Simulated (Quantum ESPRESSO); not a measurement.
# TiMo (Cmmm) in Quantum ESPRESSO: further runs

The runs below take TiMo through single point, equation of state, with PBEsol.

All numbers are computed with Quantum ESPRESSO 7.5; they aren't measurements. Logs are shortened: lines on timing, memory, paths and dates and some standing lists are left out, and cuts for length are marked.

### 1 The structure

It takes space group Cmmm (No. 65, orthorhombic). The conventional cell has a = 3.187 Å, b = 4.721 Å, c = 4.251 Å, α = 90.00°, β = 90.00°, γ = 90.00°. Around Mo (site symmetry mmm) lie 4 Ti at 2.66 Å and 4 Mo at 2.85 Å. Ti (site symmetry mmm) is surrounded by 4 Mo at 2.66 Å and 4 Ti at 2.85 Å.

The cell comes from a database or a generator and needn't be the stable form of this composition.

### 2 Single point, PBEsol, 15.03 Å³/atom

pw.in reads:

```
&CONTROL
  calculation = 'scf'
  prefix = 'pwscf'
  outdir = './tmp'
  pseudo_dir = './pseudo'
  tstress = .true.
  disk_io = 'nowf'
/
&SYSTEM
  ibrav = 0
  nat = 2
  ntyp = 2
  ecutwfc = 45
  ecutrho = 360
  nbnd = 20
  occupations = 'smearing'
  smearing = 'fd'
  degauss = 0.00367493
/
&ELECTRONS
  conv_thr = 4d-10
  electron_maxstep = 120
  mixing_beta = 0.5
/
ATOMIC_SPECIES
Mo    95.9500 mo_pbesol_v1.uspp.F.UPF
Ti    47.8670 ti_pbesol_v1.4.uspp.F.UPF
CELL_PARAMETERS angstrom
   1.5610409944   -2.3122374295    0.0000000000
   1.5610409944    2.3122374295    0.0000000000
   0.0000000000    0.0000000000    4.1639477367
ATOMIC_POSITIONS crystal
Mo     0.0000000000    0.0000000000    0.0000000000
Ti     0.5000000000    0.5000000000    0.5000000000
K_POINTS automatic
10 10 6 0 0 0
```

Potentials or basis: GBRV 1.5 PBEsol.

Command:

```sh
OMP_NUM_THREADS=1 mpirun -n 2 pw.x -nk 2 -in pw.in > pw.out
```

pw.out:

```text
This program is part of the open-source Quantum ESPRESSO suite
     for quantum simulation of materials; please cite
[... 13 lines left out ...]
     --------------------
     sticks:   dense  smooth     PW     G-vecs:    dense   smooth      PW
     Sum         731     375    129                23361     8259    1663

     Using Slab Decomposition

     bravais-lattice index     =            0
     lattice parameter (alat)  =       5.2721  a.u.
     unit-cell volume          =     202.8517 (a.u.)^3
     number of atoms/cell      =            2
     number of atomic types    =            2
     number of electrons       =        26.00
     number of Kohn-Sham states=           20
     kinetic-energy cutoff     =      45.0000  Ry
     charge density cutoff     =     360.0000  Ry
     scf convergence threshold =      4.0E-10
     mixing beta               =       0.5000
     number of iterations used =            8  plain     mixing
     Exchange-correlation= SLA  PW   PSX  PSC
                           (   1   4  10   8   0   0   0)

     celldm(1)=   5.272062  celldm(2)=   0.000000  celldm(3)=   0.000000
     celldm(4)=   0.000000  celldm(5)=   0.000000  celldm(6)=   0.000000

     crystal axes: (cart. coord. in units of alat)
               a(1) = (   0.559542  -0.828802   0.000000 )
               a(2) = (   0.559542   0.828802   0.000000 )
               a(3) = (   0.000000   0.000000   1.492532 )

     reciprocal axes: (cart. coord. in units 2 pi/alat)
               b(1) = (  0.893588 -0.603280  0.000000 )
               b(2) = (  0.893588  0.603280 -0.000000 )
               b(3) = ( -0.000000  0.000000  0.670002 )

     PseudoPot. # 1 for Mo read from file:
     mo_pbesol_v1.uspp.F.UPF
     Pseudo is Ultrasoft + core correction, Zval = 14.0
     Generated by new atomic code, or converted to UPF format
     Using radial grid of  889 points,  6 beta functions with:
                l(1) =   0
                l(2) =   0
                l(3) =   1
                l(4) =   1
                l(5) =   2
                l(6) =   2
     Q(r) pseudized with  6 coefficients,  rinner =    1.000   1.000   1.000
                                                       1.000   1.000

     PseudoPot. # 2 for Ti read from file:
     ti_pbesol_v1.4.uspp.F.UPF
     Pseudo is Ultrasoft + core correction, Zval = 12.0
     Generated by new atomic code, or converted to UPF format
     Using radial grid of  851 points,  6 beta functions with:
                l(1) =   0
                l(2) =   0
                l(3) =   1
                l(4) =   1
                l(5) =   2
                l(6) =   2
     Q(r) pseudized with  6 coefficients,  rinner =    1.000   1.000   1.000
                                                       1.000   1.000

     atomic species   valence    mass     pseudopotential
     Mo               14.00    95.95000     Mo( 1.00)
     Ti               12.00    47.86700     Ti( 1.00)

      8 Sym. Ops., with inversion, found

   Cartesian axes

     site n.     atom                  positions (alat units)
         1        Mo     tau(   1) = (   0.0000000   0.0000000   0.0000000  )
         2        Ti     tau(   2) = (   0.5595420   0.0000000   0.7462660  )

     number of k points=   124  Fermi-Dirac smearing, width (Ry)=  0.0037

     Number of k-points >= 100: set verbosity='high' to print them.

     Dense  grid:    23361 G-vectors     FFT dimensions: (  32,  32,  48)

     Smooth grid:     8259 G-vectors     FFT dimensions: (  24,  24,  36)

     Check: negative core charge=   -0.000011

     Initial potential from superposition of free atoms

     starting charge      24.9990, renormalised to      26.0000

     negative rho (up, down):  8.657E-04 0.000E+00
     Starting wfcs are   23 randomized atomic wfcs

     Self-consistent Calculation

     iteration #  1     ecut=    45.00 Ry     beta= 0.50
     Davidson diagonalization with overlap
     ethr =  1.00E-02,  avg # of iterations =  2.7

     negative rho (up, down):  6.437E-04 0.000E+00

     total energy              =    -256.54549469 Ry
     estimated scf accuracy    <       3.38113999 Ry

     iteration #  2     ecut=    45.00 Ry     beta= 0.50
     Davidson diagonalization with overlap
     ethr =  1.00E-02,  avg # of iterations =  2.8

     negative rho (up, down):  6.120E-04 0.000E+00

     total energy              =    -257.72697389 Ry
     estimated scf accuracy    <      12.42308920 Ry

     iteration #  3     ecut=    45.00 Ry     beta= 0.50
     Davidson diagonalization with overlap
     ethr =  1.00E-02,  avg # of iterations =  2.1

     negative rho (up, down):  6.016E-04 0.000E+00

     total energy              =    -258.67274655 Ry
     estimated scf accuracy    <       1.04672317 Ry

     iteration #  4     ecut=    45.00 Ry     beta= 0.50
     Davidson diagonalization with overlap
     ethr =  4.03E-03,  avg # of iterations =  1.1

     negative rho (up, down):  7.143E-04 0.000E+00

     total energy              =    -258.40103081 Ry
     estimated scf accuracy    <       1.19235930 Ry

     iteration #  5     ecut=    45.00 Ry     beta= 0.50
     Davidson diagonalization with overlap
     ethr =  4.03E-03,  avg # of iterations =  1.6

     negative rho (up, down):  7.103E-04 0.000E+00

     total energy              =    -258.49654814 Ry
     estimated scf accuracy    <       0.02222205 Ry

     iteration #  6     ecut=    45.00 Ry     beta= 0.50
     Davidson diagonalization with overlap
     ethr =  8.55E-05,  avg # of iterations =  3.2

     negative rho (up, down):  7.073E-04 0.000E+00

     total energy              =    -258.49937334 Ry
     estimated scf accuracy    <       0.00516933 Ry

     iteration #  7     ecut=    45.00 Ry     beta= 0.50
     Davidson diagonalization with overlap
     ethr =  1.99E-05,  avg # of iterations =  2.1

     negative rho (up, down):  6.718E-04 0.000E+00

     total energy              =    -258.49597596 Ry
     estimated scf accuracy    <       0.02267489 Ry

     iteration #  8     ecut=    45.00 Ry     beta= 0.50
     Davidson diagonalization with overlap
     ethr =  1.99E-05,  avg # of iterations =  2.0

     negative rho (up, down):  6.694E-04 0.000E+00

     total energy              =    -258.49872097 Ry
     estimated scf accuracy    <       0.00152126 Ry

     iteration #  9     ecut=    45.00 Ry     beta= 0.50
     Davidson diagonalization with overlap
     ethr =  5.85E-06,  avg # of iterations =  1.0

     negative rho (up, down):  6.681E-04 0.000E+00

     total energy              =    -258.49864523 Ry
     estimated scf accuracy    <       0.00081665 Ry

     iteration # 10     ecut=    45.00 Ry     beta= 0.50
     Davidson diagonalization with overlap
     ethr =  3.14E-06,  avg # of iterations =  1.1

     negative rho (up, down):  6.695E-04 0.000E+00

     total energy              =    -258.49866318 Ry
     estimated scf accuracy    <       0.00006668 Ry

     iteration # 11     ecut=    45.00 Ry     beta= 0.50
     Davidson diagonalization with overlap
     ethr =  2.56E-07,  avg # of iterations =  2.0

     negative rho (up, down):  6.689E-04 0.000E+00

     total energy              =    -258.49867459 Ry
     estimated scf accuracy    <       0.00002137 Ry

     iteration # 12     ecut=    45.00 Ry     beta= 0.50
     Davidson diagonalization with overlap
     ethr =  8.22E-08,  avg # of iterations =  1.0

     negative rho (up, down):  6.688E-04 0.000E+00

     total energy              =    -258.49867637 Ry
     estimated scf accuracy    <       0.00000006 Ry

     iteration # 13     ecut=    45.00 Ry     beta= 0.50
     Davidson diagonalization with overlap
     ethr =  2.13E-10,  avg # of iterations =  3.0

     negative rho (up, down):  6.688E-04 0.000E+00

     total energy              =    -258.49867640 Ry
     estimated scf accuracy    <       0.00000005 Ry

     iteration # 14     ecut=    45.00 Ry     beta= 0.50
     Davidson diagonalization with overlap
     ethr =  1.93E-10,  avg # of iterations =  1.0

     negative rho (up, down):  6.688E-04 0.000E+00

     total energy              =    -258.49867640 Ry
     estimated scf accuracy    <          6.2E-10 Ry

     iteration # 15     ecut=    45.00 Ry     beta= 0.50
     Davidson diagonalization with overlap
     ethr =  2.37E-12,  avg # of iterations =  2.4

     negative rho (up, down):  6.688E-04 0.000E+00

     End of self-consistent calculation

     Number of k-points >= 100: set verbosity='high' to print the bands.

     the Fermi energy is    18.4829 ev

!    total energy              =    -258.49867640 Ry
     estimated scf accuracy    <          1.3E-11 Ry
     smearing contrib. (-TS)   =      -0.00116561 Ry
     internal energy E=F+TS    =    -258.49751080 Ry

     The total energy is F=E-TS. E is the sum of the following terms:
     one-electron contribution =     -51.37378408 Ry
     hartree contribution      =      39.83335451 Ry
     xc contribution           =     -37.27298046 Ry
     ewald contribution        =    -209.68410077 Ry

     convergence has been achieved in  15 iterations

     Computing stress (Cartesian axis) and pressure

     negative rho (up, down):  6.688E-04 0.000E+00
          total   stress  (Ry/bohr**3)                   (kbar)     P=       43.32
   0.00030029   0.00000000   0.00000000           44.17        0.00        0.00
   0.00000000   0.00020328   0.00000000            0.00       29.90        0.00
   0.00000000   0.00000000   0.00037992            0.00        0.00       55.89

=------------------------------------------------------------------------------=
   JOB DONE.
=------------------------------------------------------------------------------=
```

It took 29 s on 2 MPI ranks of AMD EPYC 7R43 (Zen 3), shared host; peak memory 0.22 GiB.

What came out:

| Property | Result |
| --- | --- |
| Free energy | -3517.0537 eV |
| Pressure | 4.3 GPa |
| Band gap on the k mesh | none (metal or under the smearing width) |

### 3 Single point, PBEsol, 15.35 Å³/atom

Changes to pw.in since step 2:

```diff
@@ -28,5 +28,5 @@
 CELL_PARAMETERS angstrom
-   1.5610409944   -2.3122374295    0.0000000000
-   1.5610409944    2.3122374295    0.0000000000
-   0.0000000000    0.0000000000    4.1639477367
+   1.5720346031   -2.3285213281    0.0000000000
+   1.5720346031    2.3285213281    0.0000000000
+   0.0000000000    0.0000000000    4.1932722785
 ATOMIC_POSITIONS crystal
```

Potentials or basis: GBRV 1.5 PBEsol.

Command:

```sh
OMP_NUM_THREADS=1 mpirun -n 2 pw.x -nk 2 -in pw.in > pw.out
```

Run time: 27 s. Hardware: 2 MPI ranks of AMD EPYC 7R43 (Zen 3), shared host; peak memory 0.2 GiB.

Results (log left out):

```yaml
Free_energy: -3517.0635 eV
Pressure: 0.2 GPa
Band_gap_on_the_k_mesh: none (metal or under the smearing width)
```

### 4 Single point, PBEsol, 15.67 Å³/atom

Changes to pw.in since step 3:

```diff
@@ -28,5 +28,5 @@
 CELL_PARAMETERS angstrom
-   1.5720346031   -2.3285213281    0.0000000000
-   1.5720346031    2.3285213281    0.0000000000
-   0.0000000000    0.0000000000    4.1932722785
+   1.5828765636   -2.3445806034    0.0000000000
+   1.5828765636    2.3445806034    0.0000000000
+   0.0000000000    0.0000000000    4.2221923116
 ATOMIC_POSITIONS crystal
```

Command:

```sh
OMP_NUM_THREADS=1 mpirun -n 2 pw.x -nk 2 -in pw.in > pw.out
```

Run time: 28 s. Hardware: 2 MPI ranks of AMD EPYC 7R43 (Zen 3), shared host; peak memory 0.22 GiB.

Results (log left out):

```
Free energy            : -3517.0576 eV
Pressure               : -3.6 GPa
Band gap on the k mesh : none (metal or under the smearing width)
```

### 5 Single point, PBEsol, 15.99 Å³/atom

Changes to pw.in since step 4:

```diff
@@ -28,5 +28,5 @@
 CELL_PARAMETERS angstrom
-   1.5828765636   -2.3445806034    0.0000000000
-   1.5828765636    2.3445806034    0.0000000000
-   0.0000000000    0.0000000000    4.2221923116
+   1.5935720000   -2.3604228448    0.0000000000
+   1.5935720000    2.3604228448    0.0000000000
+   0.0000000000    0.0000000000    4.2507215034
 ATOMIC_POSITIONS crystal
```

Command:

```sh
OMP_NUM_THREADS=1 mpirun -n 2 pw.x -nk 2 -in pw.in > pw.out
```

Run time: 37 s. Hardware: 2 MPI ranks of AMD EPYC 7R43 (Zen 3), shared host; peak memory 0.22 GiB.

Results (log left out):

| Quantity | Value |
| --- | --- |
| Free energy | -3517.0374 eV |
| Pressure | -7.0 GPa |
| Band gap on the k mesh | none (metal or under the smearing width) |

### 6 Single point, PBEsol, 16.31 Å³/atom

Changes to pw.in since step 5:

```diff
@@ -28,5 +28,5 @@
 CELL_PARAMETERS angstrom
-   1.5935720000   -2.3604228448    0.0000000000
-   1.5935720000    2.3604228448    0.0000000000
-   0.0000000000    0.0000000000    4.2507215034
+   1.6041257645   -2.3760552397    0.0000000000
+   1.6041257645    2.3760552397    0.0000000000
+   0.0000000000    0.0000000000    4.2788727973
 ATOMIC_POSITIONS crystal
```

Potentials or basis: GBRV 1.5 PBEsol.

Command:

```sh
OMP_NUM_THREADS=1 mpirun -n 2 pw.x -nk 2 -in pw.in > pw.out
```

Wall time 35 s (2 MPI ranks of AMD EPYC 7R43 (Zen 3), shared host); peak memory 0.24 GiB.

It converged, with:

```
Free energy            : -3517.0042 eV
Pressure               : -10.1 GPa
Band gap on the k mesh : none (metal or under the smearing width)
```

### 7 Single point, PBEsol, 16.63 Å³/atom

Changes to pw.in since step 6:

```diff
@@ -28,5 +28,5 @@
 CELL_PARAMETERS angstrom
-   1.6041257645   -2.3760552397    0.0000000000
-   1.6041257645    2.3760552397    0.0000000000
-   0.0000000000    0.0000000000    4.2788727973
+   1.6145424575   -2.3914846022    0.0000000000
+   1.6145424575    2.3914846022    0.0000000000
+   0.0000000000    0.0000000000    4.3066584642
 ATOMIC_POSITIONS crystal
```

Command:

```sh
OMP_NUM_THREADS=1 mpirun -n 2 pw.x -nk 2 -in pw.in > pw.out
```

It took 30 s on 2 MPI ranks of AMD EPYC 7R43 (Zen 3), shared host; peak memory 0.24 GiB.

Results (log left out):

* Free energy: -3516.9594 eV
* Pressure: -12.8 GPa
* Band gap on the k mesh: none (metal or under the smearing width)

### 8 Single point, PBEsol, 16.95 Å³/atom

Changes to pw.in since step 7:

```diff
@@ -28,5 +28,5 @@
 CELL_PARAMETERS angstrom
-   1.6145424575   -2.3914846022    0.0000000000
-   1.6145424575    2.3914846022    0.0000000000
-   0.0000000000    0.0000000000    4.3066584642
+   1.6248264447   -2.4067173989    0.0000000000
+   1.6248264447    2.4067173989    0.0000000000
+   0.0000000000    0.0000000000    4.3340901494
 ATOMIC_POSITIONS crystal
```

Command:

```sh
OMP_NUM_THREADS=1 mpirun -n 2 pw.x -nk 2 -in pw.in > pw.out
```

Run time: 30 s. Hardware: 2 MPI ranks of AMD EPYC 7R43 (Zen 3), shared host; peak memory 0.22 GiB.

It converged, with:

```
Free energy            : -3516.9039 eV
Pressure               : -15.4 GPa
Band gap on the k mesh : none (metal or under the smearing width)
```

### 9 Equation of state, PBEsol

Potentials or basis: GBRV 1.5 PBEsol.

No new run: the results of the series are fitted here.

What came out:

| Property | Result |
| --- | --- |
| Equilibrium volume | 15.38 Å³/atom |
| Bulk modulus at fixed shape and positions | 188 GPa |
| Pressure derivative of the bulk modulus | 3.8 |

Energy against volume, from the lowest point:
```tsv
volume (Å³/atom)	energy (meV/atom)
15.030	4.93
15.350	0.00
15.669	2.96
15.989	13.06
16.309	29.64
16.629	52.08
16.948	79.81
```

Caveat: the cell was scaled at fixed shape and fractional positions, which overstates the stiffness of a crystal with free parameters, most of all of layers and chains.

### 10 The reference run

An earlier run on the cell as given: functional PBE; potentials or basis SSSP 1.3 efficiency PBE; cutoff 816 eV; density cutoff 5987 eV; k mesh 10 × 10 × 6; occupations fermi-dirac, width 0.05 eV; no spin polarisation.

* Pressure: -0.5 GPa
* Band gap on the k mesh: none (metal or under the smearing width)
